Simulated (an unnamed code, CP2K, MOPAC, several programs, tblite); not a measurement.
Energy against volume for SrClF (started from an entry of an open crystallographic database), at fixed shape and fractional coordinates, computed by several methods (PBE and r2SCAN, where shown, with plane waves in the unnamed code); the cell shown is that of r2SCAN. With free coordinates or axes held, a curve is too stiff, and on another method's shape its minimum isn't the method's own volume. The symmetry is P4/nmm (No. 129, tetragonal); a = 4.124 Å, c = 6.982 Å in the conventional setting, 19.79 Å³ an atom. Sr is surrounded by 4 F at 2.49 Å and 5 Cl at 3.11 Å; Cl is surrounded by 5 Sr at 3.11 Å and 4 F at 3.22 Å; F is surrounded by 4 Sr at 2.49 Å and 4 Cl at 3.22 Å. Spin-unpolarised throughout; all numbers are computed. Energies count from each curve's lowest point; fits are third-order Birch-Murnaghan.

```
Sr Cl F
1.0
     4.12420    0.00000    0.00000
     0.00000    4.12420    0.00000
     0.00000    0.00000    6.98162
Sr Cl F
2 2 2
Direct
  0.50000 0.00000 0.20005
  0.00000 0.50000 0.79995
  0.50000 0.00000 0.64539
  0.00000 0.50000 0.35461
  0.00000 0.00000 0.00000
  0.50000 0.50000 0.00000
```

Question: PBE, on the shape of its own relaxed cell, gives
```csv
V (Å³/atom),E (meV/atom)
19.183,13.27
19.796,3.14
20.408,0.00
21.020,2.73
21.632,10.43
```
What equilibrium volume and bulk modulus follow?

Answer: V₀ = 20.41 Å³ an atom and B₀ = 51 GPa.

PBE/SZV (CP2K), on the shape of the cell shown:
```csv
V (Å³/atom),E (meV/atom)
17.417,327.19
18.604,176.40
19.792,80.39
20.979,25.17
22.167,0.00
```
The lowest point is an end point, so the minimum isn't bracketed.

Question: PBE/DZVP (CP2K), on the shape of the cell shown, gives
```csv
V (Å³/atom),E (meV/atom)
17.417,109.87
18.604,38.65
19.792,5.34
20.979,0.00
22.167,14.95
```
What equilibrium volume and bulk modulus follow?

Answer: V₀ = 20.65 Å³ an atom and B₀ = 52 GPa.

PM7 (MOPAC), on the shape of the cell shown, as a cluster of 48 atoms at the zone centre:
```tsv
V (Å³/atom)	E (meV/atom)
17.417	0.00
18.604	60.00
19.792	138.62
20.979	234.95
22.167	334.67
```
The lowest point is an end point, so the minimum isn't bracketed.

GFN2-xTB (tblite), on the shape of the cell shown, as a cluster of 48 atoms at the zone centre:

| V (Å³/atom) | E (meV/atom) |
| --- | --- |
| 17.417 | 0.00 |
| 18.604 | 32.21 |
| 19.792 | 73.30 |
| 20.979 | 119.84 |
| 22.167 | 169.26 |

The lowest point is an end point, so the minimum isn't bracketed.

Wall-clock times: PBE single point in the unnamed code (5 runs, 6 atoms), 3.2 to 3.5 s each on 2 threads. They ran on Arm Neoverse V1. The hosts were shared with other jobs. The unnamed code was a development build.
